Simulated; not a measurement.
Crystal: ThSeO.

```xyz
6
Lattice="4.0380 0.0000 0.0000 0.0000 4.0380 0.0000 0.0000 0.0000 7.0300" Properties=species:S:1:pos:R:3 pbc="T T T"
Th    2.0190    0.0000    5.7646
Th    0.0000    2.0190    1.2654
Se    2.0190    0.0000    2.6011
Se    0.0000    2.0190    4.4289
O     2.0190    2.0190    0.0000
O     0.0000    0.0000    0.0000
```

```yaml
Program: an electronic-structure code
Task: single point
Functional: PBE
Potentials_or_basis: built-in PAW
Cutoff: "420 eV (not typed: the program's choice for these potentials)"
k_mesh: 7 × 7 × 4
Occupations: fermi-dirac, width 0.05 eV
Spin: no spin polarisation
```

On this cell: pressure 2.6 GPa; largest force 1.368 eV/Å; band gap on the k mesh 0.75 eV, direct.

The same run follows on a disturbed copy (atoms moved at random, drawn with an rms of 0.05 Å):

```
CELL_PARAMETERS angstrom
4.03800 0.00000 0.00000
0.00000 4.03800 0.00000
0.00000 0.00000 7.03000
ATOMIC_POSITIONS crystal
Th 0.50240 0.00697 0.81659
Th 0.01089 0.50064 0.17615
Se 0.50053 0.01067 0.36551
Se 0.99570 0.49354 0.62507
O 0.51362 0.50415 0.00436
O 0.99425 0.00625 0.00298
```

What changes?

The energy moves by +11.5 meV/atom; pressure 2.8 GPa; largest force 1.756 eV/Å; band gap on the k mesh 0.77 eV, direct.

Forces in eV/Å, atoms in the order of the input:
```
Th   0.023 -0.149 -1.102
Th  -0.195  0.202  1.733
Se   0.060 -0.190 -0.208
Se   0.110  0.225  0.762
O   -0.388  0.020 -0.631
O    0.390 -0.109 -0.555
```

Stress tensor (GPa, compression positive):
```
 2.58 -0.02 -0.34
-0.02  2.56  0.16
-0.34  0.16  3.25
```

Caveats: odd divisions of the mesh miss points on the zone boundary, where band edges often lie, so the gap on the mesh can be too wide; spin-orbit coupling is left out, which moves the levels of the heavy elements; forces of over 1 eV/Å show positions far from the minimum, so gaps and moduli don't describe the material at rest (some runs).

A k mesh can miss the band edges.

Of two timed runs behind this (PBE single point; inputs of 6 atoms), the shorter took 7.1 s of wall time and the longer 25 s, on 2 threads of Arm Neoverse V1. Launch command: `dft run input.yaml --threads 2 --pin off --max-ram 5120MiB --backend cpu --events-out ev --progress --plain --runs-dir out`. The hosts were shared, so the times are rough. The program was a development build.
